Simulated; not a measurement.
# B3W2: tuning ndim

Aim: find the choice of ndim that runs B3W2 fastest, at PBE. This setting moves, with any that are tied to it; all else stays.

Program: an electronic-structure code. These are calculated values, not measurements. Logs are shortened: lines on timing, memory, paths and dates and some standing lists are left out, and cuts for length are marked.

## 1. Starting point

The cell holds a slab with vacuum, 10 atoms: a = 3.020 Å, b = 3.020 Å, c = 24.150 Å, α = 90.00°, β = 90.00°, γ = 120.00°.

## 2. With ndim 1

input.yaml

```yaml
crystal:
  lattice:
    - [3.0200014205, 0.0, 0.0]
    - [-1.5100007102, 2.6153979496, 0.0]
    - [0.0, 0.0, 24.15]
  atoms:
    - { symbol: W, position: [0.0, 0.0, 0.3105590062] }
    - { symbol: B, position: [0.3333333333, 0.6666666666, 0.3737060041] }
    - { symbol: B, position: [0.6666666667, 0.3333333334, 0.3737060041] }
    - { symbol: W, position: [0.0, 0.0, 0.4368530021] }
    - { symbol: B, position: [0.3333333333, 0.6666666666, 0.5] }
    - { symbol: B, position: [0.6666666667, 0.3333333334, 0.5] }
    - { symbol: W, position: [0.0, 0.0, 0.5631469979] }
    - { symbol: B, position: [0.3333333333, 0.6666666666, 0.6262939959] }
    - { symbol: B, position: [0.6666666667, 0.3333333334, 0.6262939959] }
    - { symbol: W, position: [0.0, 0.0, 0.6894409938] }
hamiltonian:
  xc: pbe
  pseudopotentials: { kind: nc, accuracy: standard }
kpoints:
  mp_grid: { grid: [7, 7, 1] }
scf:
  occupations: { method: fermi_dirac, width: 0.1 }
  mixing: { ndim: 1 }
output:
  forces: true
  eigenvalues: true
efield:
  axis: 3
  dipole_correction: true
  ramp_width: 0.04
```

Potentials or basis: PseudoDojo standard (PBE files).

Started as:

```console
dft run input.yaml --threads 16 --pin off --max-ram 65536MiB --backend cpu --events-out ev --progress --plain --runs-dir out
```

Log:

```text
Warning: RAYON_NUM_THREADS=56 ignored (pool sized by the plan → 16); use --threads N
Engine: dft, aarch64-unknown-linux-gnu
Pseudopotentials: kind: nc
Pseudopotential: W, nc, valence charge 14, recommended cutoff 1006.821291 eV (normal), W.nc.paw (PseudoDojo's, or run here from an input of PseudoDojo's; its table is named by hamiltonian.pseudopotentials.accuracy)
Pseudopotential: B, nc, valence charge 3, recommended cutoff 1034.032677 eV (normal), B.nc.paw (PseudoDojo's, or run here from an input of PseudoDojo's; its table is named by hamiltonian.pseudopotentials.accuracy)
Functional definition: PBE
  parameter kappa = 0.804
  parameter beta = 0.06672455060314922
  exchange = pbe_x(kappa = kappa, mu = beta*pi^2/3)
  correlation = pbe_c(beta = beta)
Crystal: 10 atoms, lattice volume = 190.749 Å³
Basis set: ecut = 1034.032677 eV, 14305 PW (Γ), exchange–correlation on 64×64×512 points (8 copies of the dense FFT grid, shifted against one another)
Bands: 47, of which v1, the nominal top of the filled ones, is band 37 counted from 1 (36 counted from 0)
Symmetry: 12 space group operations
k-points: 8 of 49
Non-local potential: W, projectors of the file, l = 0: 2, l = 1: 2, l = 2: 2, l = 3: 2
Non-local potential: B, projectors of the file, l = 0: 2, l = 1: 2
Initial density: superposition of atomic densities (neutral atoms: chi_scale 0, normalization atom)
Initial wavefunctions: pseudopotential atomic-orbital guess
Functional: x = pbe(κ = 0.804, μ = 0.2195149727645171), c = pbe(β = 0.06672455060314922)
SCF iter   1: F=—  HF=-8741.835939 eV  |F-HF|=—  |Δ(HF+E_count)|=         —  Δρ=8.07e-2  dr2=7.36e1  ethr=3.10e-3  p=0.000 e·Å  D=1.23e-13 V/Å  ΔV_dip=-0.00 eV  dr2_dipole=1.66e-9  V_vac-E_F(+/−)=7.37/7.37 eV  ⟨swp⟩=10.6  Hψ=2363  notcnv=0
efield: sawtooth ramp at fractional position 0.9800 (placed from the atoms, in the widest stretch of the axis that holds none; the zero of the levels goes with the place), width 0.0400; the density the first Hamiltonian is built on has a dipole p = 0.000 e·Å; the dipole correction subtracts the counter field D = 1.23e-13 V/Å, which shifts the + side's vacuum level by -0.00 eV against the − side's; the planar-averaged density in the ramp window peaks in size at 5.5e-8 e/Å³
preconditioner: auto → LDOS  [metal: Δε(μ)=0.078 eV  Ē_g=9.363 eV  σ=0.100 eV  W_gap=0.19  n_scr=16 (ndim 1)  ℏωp=17.4 eV  f_vac=0.455  D(μ)=4.98/eV (n_scr^D=16)  β→1.0]
SCF iter   2: F=—  HF=-8734.181157 eV  |F-HF|=—  |Δ(HF+E_count)|=    7.65e0  Δρ=1.70e-2  dr2=2.16e0  ethr=3.10e-3  p=0.000 e·Å  D=7.56e-5 V/Å  ΔV_dip=-0.00 eV  dr2_dipole=2.22e-7  V_vac-E_F(+/−)=4.78/4.78 eV  ⟨swp⟩=6.1  Hψ=1233  notcnv=1  defer=1
SCF iter   3: F=—  HF=-8734.021988 eV  |F-HF|=—  |Δ(HF+E_count)|=   1.59e-1  Δρ=2.41e-3  dr2=1.85e-2  ethr=2.92e-3  p=0.000 e·Å  D=1.75e-5 V/Å  ΔV_dip=-0.00 eV  dr2_dipole=1.00e-7  V_vac-E_F(+/−)=5.13/5.13 eV  ⟨swp⟩=3.4  Hψ=587  notcnv=0  defer=2
SCF iter   4: F=—  HF=-8734.021117 eV  |F-HF|=—  |Δ(HF+E_count)|=   8.72e-4  Δρ=6.35e-4  dr2=1.30e-3  ethr=2.50e-5  p=-0.000 e·Å  D=-1.62e-5 V/Å  ΔV_dip=0.00 eV  dr2_dipole=1.87e-7  V_vac-E_F(+/−)=5.12/5.12 eV  ⟨swp⟩=4.0  Hψ=1018  notcnv=0  defer=2
SCF iter   5: F=—  HF=-8734.020980 eV  |F-HF|=—  |Δ(HF+E_count)|=   1.37e-4  Δρ=1.13e-4  dr2=2.54e-5  ethr=1.76e-6  p=-0.000 e·Å  D=-2.15e-6 V/Å  ΔV_dip=0.00 eV  dr2_dipole=5.28e-9  V_vac-E_F(+/−)=5.12/5.12 eV  ⟨swp⟩=2.1  Hψ=545  notcnv=0  defer=2
SCF iter   6: F=—  HF=-8734.021553 eV  |F-HF|=—  |Δ(HF+E_count)|=   5.73e-4  Δρ=2.70e-5  dr2=8.65e-7  ethr=3.43e-8  p=0.000 e·Å  D=5.19e-7 V/Å  ΔV_dip=-0.00 eV  dr2_dipole=3.27e-10  V_vac-E_F(+/−)=5.12/5.12 eV  ⟨swp⟩=3.0  Hψ=856  notcnv=0  defer=2
SCF iter   7: F=-8734.021553 eV  HF=-8734.021553 eV  |F-HF|=2.76e-8  |Δ(HF+E_count)|=   9.94e-8  Δρ=6.18e-6  dr2=6.46e-8  ethr=1.35e-10  p=-0.000 e·Å  D=-6.36e-8 V/Å  ΔV_dip=0.00 eV  dr2_dipole=9.11e-12  V_vac-E_F(+/−)=5.12/5.12 eV  ⟨swp⟩=16.4  Hψ=3065  notcnv=0
SCF 1 converged in 7 iterations: F = -8734.021553 eV  dr2 = 6.46e-8
SCF converged after 7 iterations
Free energy (F): -8734.021553 eV
Harris-Foulkes:  -8734.021553 eV  (|F-HF|=2.76e-8)
Internal energy: -8733.867189 eV  (E = F + TS)
E sigma→0 (E₀):  -8733.944371 eV
Entropy (-TS):   -0.154365 eV (-15.436 meV/atom)
Fermi energy:    7.795170 eV
Dipole field:    D = -0.000004 V/Å  (p = -0.000004 e·Å, saw-weighted, corrected)
Work function:   Φ+ = 5.1222 eV   Φ− = 5.1221 eV
Levels:          The Fermi level and band energies are counted from a zero that moves with the ramp; work functions are not
--- Per-component energies (eV) ---
  E_band       = -1226.350452
  E_kinetic    = 2584.134958
  E_local      = -76935.809720  (includes V_loc(G=0)·N_el)
  E_nonlocal   = 1369.344463
  E_hartree    = 36625.475461
  E_xc         = -2016.574521
  E_vxc        = -1494.998991  (∫ρ·V_xc dr)
  E_efield     = 0.000000  (sawtooth field / dipole correction)
  E_vefield    = 0.000000  (∫n·V_field dr)
  E_ewald      = 29639.562171
  E_smearing   = -0.154365  (= −TS)
  E_closure    = -0.000000  (closes the sum)
  Σ components = -8734.021553   (vs F -8734.021553, Δ=0.00e0)
--- Forces (eV/Å), atoms counted from 1 ---
  atom   1  W      0.00000000     0.00000000     0.88723880
  atom   2  B      0.00000000    -0.00000000    -1.55517038
  atom   3  B     -0.00000000     0.00000000    -1.55517038
  atom   4  W      0.00000000     0.00000000     0.06399301
  atom   5  B      0.00000000    -0.00000000    -0.00000017
  atom   6  B     -0.00000000     0.00000000    -0.00000017
  atom   7  W     -0.00000000     0.00000000    -0.06399426
  atom   8  B      0.00000000    -0.00000000     1.55517143
  atom   9  B     -0.00000000     0.00000000     1.55517143
  atom  10  W      0.00000000    -0.00000000    -0.88723697
  max |Σ_I F_I| component: 2.32e-6 eV/Å
--- Band table (eV; the first three rows and the last of 8) ---
  k-point 0: bands = ["-67.4622", "-67.4536", "-66.7065", "-66.7065", "-32.1775", "-31.9642", "-31.5043", "-31.5043", "-31.4841", "-31.4841", "-31.1510", "-31.1474", "-30.5730", "-30.5730", "-30.5730", "-30.5730", "-8.6164", "-7.3502", "-6.0462", "-2.7963", "-0.9139", "1.2191", "1.7824", "1.7824", "2.1645", "2.7987", "2.7987", "4.0716", "4.0716", "4.4843", "4.4843", "5.3368", "5.8178", "5.8178", "5.9146", "5.9146", "6.9643", "6.9848", "7.2175", "7.6655", "7.6655", "7.7819", "7.7819", "8.3571", "8.8249", "8.8249", "9.5242"]
  k-point 1: bands = ["-67.4554", "-67.4468", "-66.7003", "-66.7003", "-32.1553", "-31.9449", "-31.6208", "-31.5981", "-31.5312", "-31.5101", "-31.1356", "-31.1321", "-30.6740", "-30.6740", "-30.5968", "-30.5968", "-8.1621", "-6.9700", "-5.8823", "-2.2112", "-0.5410", "0.7942", "1.2262", "1.7321", "1.8177", "1.9134", "2.3915", "2.4475", "2.5072", "4.0823", "4.8829", "4.9662", "5.7396", "5.9398", "6.0280", "6.1316", "6.8344", "7.2947", "7.4228", "7.5383", "8.0961", "8.4029", "8.6328", "8.7579", "8.7875", "9.8912", "10.2152"]
  k-point 2: bands = ["-67.4400", "-67.4315", "-66.6862", "-66.6862", "-32.1049", "-31.9013", "-31.8750", "-31.8466", "-31.5913", "-31.5680", "-31.1011", "-31.0979", "-30.8955", "-30.8955", "-30.6498", "-30.6498", "-6.9496", "-5.9864", "-5.4821", "-1.2760", "-1.2190", "-0.5292", "-0.3096", "0.7635", "0.9407", "1.6288", "1.8000", "2.0411", "2.4722", "2.7090", "3.8586", "3.8883", "5.9476", "6.0149", "6.9849", "7.3029", "7.7113", "7.7524", "8.0058", "8.4209", "8.5763", "8.7598", "8.8747", "10.2105", "10.2483", "11.0807", "11.2550"]
  k-point 7: bands = ["-67.4227", "-67.4142", "-66.6704", "-66.6704", "-32.0476", "-31.9847", "-31.9539", "-31.8511", "-31.8316", "-31.8031", "-31.0598", "-31.0568", "-30.9937", "-30.9937", "-30.8602", "-30.8602", "-4.5867", "-4.0443", "-3.9443", "-3.2092", "-2.5772", "-2.4769", "-1.7581", "-0.9965", "-0.1299", "1.6057", "1.7211", "2.2973", "2.4957", "2.7066", "3.5524", "5.8884", "5.9753", "6.2323", "6.2981", "6.9618", "8.2029", "8.4897", "9.0553", "9.1184", "9.5038", "10.1179", "10.8141", "11.8934", "12.0234", "12.1550", "12.4751"]
```

It took 3.2 s on 16 threads of Arm Neoverse N1, host not shared; peak memory 1.5 GiB.

Results:

- Free energy: -8734.0216 eV
- Largest force: 1.555 eV/Å
- Band gap on the k mesh: none (metal or under the smearing width)
- Work function of the upper face: 5.12 eV
- Work function of the lower face: 5.12 eV
- Dipole across the slab: 0.000 e·Å

## 3. With ndim 2

input.yaml, as its differences from that of step 2:

```diff
@@ -23,3 +23,3 @@
   occupations: { method: fermi_dirac, width: 0.1 }
-  mixing: { ndim: 1 }
+  mixing: { ndim: 2 }
 output:
```

Potentials or basis: PseudoDojo standard (PBE files).

Started as:

```console
dft run input.yaml --threads 16 --pin off --max-ram 65536MiB --backend cpu --events-out ev --progress --plain --runs-dir out
```

Wall time 3.4 s (16 threads of Arm Neoverse N1, host not shared); peak memory 1.5 GiB.

The run converged. Its results:

```
Free energy                     : -8734.0216 eV
Largest force                   : 1.555 eV/Å
Band gap on the k mesh          : none (metal or under the smearing width)
Work function of the upper face : 5.12 eV
Work function of the lower face : 5.12 eV
Dipole across the slab          : 0.000 e·Å
```

## 4. With ndim 4

input.yaml, as its differences from that of step 3:

```diff
@@ -23,3 +23,3 @@
   occupations: { method: fermi_dirac, width: 0.1 }
-  mixing: { ndim: 2 }
+  mixing: { ndim: 4 }
 output:
```

Started as:

```console
dft run input.yaml --threads 16 --pin off --max-ram 65536MiB --backend cpu --events-out ev --progress --plain --runs-dir out
```

It took 3.9 s on 16 threads of Arm Neoverse N1, host not shared; peak memory 1.5 GiB.

Results (log left out):

```
Free energy                     : -8734.0216 eV
Largest force                   : 1.555 eV/Å
Band gap on the k mesh          : none (metal or under the smearing width)
Work function of the upper face : 5.12 eV
Work function of the lower face : 5.12 eV
Dipole across the slab          : 0.000 e·Å
```

## 5. With ndim 8

input.yaml, as its differences from that of step 4:

```diff
@@ -23,3 +23,3 @@
   occupations: { method: fermi_dirac, width: 0.1 }
-  mixing: { ndim: 4 }
+  mixing: { ndim: 8 }
 output:
```

Started as:

```console
dft run input.yaml --threads 16 --pin off --max-ram 65536MiB --backend cpu --events-out ev --progress --plain --runs-dir out
```

Run time: 3.9 s. Hardware: 16 threads of Arm Neoverse N1, host not shared; peak memory 1.5 GiB.

The run converged. Its results:

```yaml
Free_energy: -8734.0216 eV
Largest_force: 1.555 eV/Å
Band_gap_on_the_k_mesh: none (metal or under the smearing width)
Work_function_of_the_upper_face: 5.12 eV
Work_function_of_the_lower_face: 5.12 eV
Dipole_across_the_slab: 0.000 e·Å
```

## 6. With ndim 12

input.yaml, as its differences from that of step 5:

```diff
@@ -23,3 +23,3 @@
   occupations: { method: fermi_dirac, width: 0.1 }
-  mixing: { ndim: 8 }
+  mixing: { ndim: 12 }
 output:
```

Potentials or basis: PseudoDojo standard (PBE files).

Started as:

```console
dft run input.yaml --threads 16 --pin off --max-ram 65536MiB --backend cpu --events-out ev --progress --plain --runs-dir out
```

Wall time 3.9 s (16 threads of Arm Neoverse N1, host not shared); peak memory 1.5 GiB.

It converged, with:

```
Free energy                     : -8734.0216 eV
Largest force                   : 1.555 eV/Å
Band gap on the k mesh          : none (metal or under the smearing width)
Work function of the upper face : 5.12 eV
Work function of the lower face : 5.12 eV
Dipole across the slab          : 0.000 e·Å
```

## 7. With ndim 20

input.yaml, as its differences from that of step 6:

```diff
@@ -23,3 +23,3 @@
   occupations: { method: fermi_dirac, width: 0.1 }
-  mixing: { ndim: 12 }
+  mixing: { ndim: 20 }
 output:
```

Started as:

```console
dft run input.yaml --threads 16 --pin off --max-ram 65536MiB --backend cpu --events-out ev --progress --plain --runs-dir out
```

Wall time 3.9 s (16 threads of Arm Neoverse N1, host not shared); peak memory 1.5 GiB.

Results (log left out):

| Property | Result |
| --- | --- |
| Free energy | -8734.0216 eV |
| Largest force | 1.555 eV/Å |
| Band gap on the k mesh | none (metal or under the smearing width) |
| Work function of the upper face | 5.12 eV |
| Work function of the lower face | 5.12 eV |
| Dipole across the slab | 0.000 e·Å |

## 8. The series at a glance

| ndim | energy less the last converged row (meV/atom) | SCF cycles | wall time (s) | peak memory (GiB) |
| --- | --- | --- | --- | --- |
| 1 | 0.00 | 7 | 3.2 | 1.5 |
| 2 | 0.00 | 8 | 3.4 | 1.5 |
| 4 | 0.00 | 8 | 3.9 | 1.5 |
| 8 | 0.00 | 8 | 3.9 | 1.5 |
| 12 | 0.00 | 8 | 3.9 | 1.5 |
| 20 | 0.00 | 8 | 3.9 | 1.5 |

Fastest here: 1 (3.2 s), level within noise with 2; slowest of those that converged: 4 (3.9 s). These are single runs, one after another on one machine, so differences under about a fifth mean little.
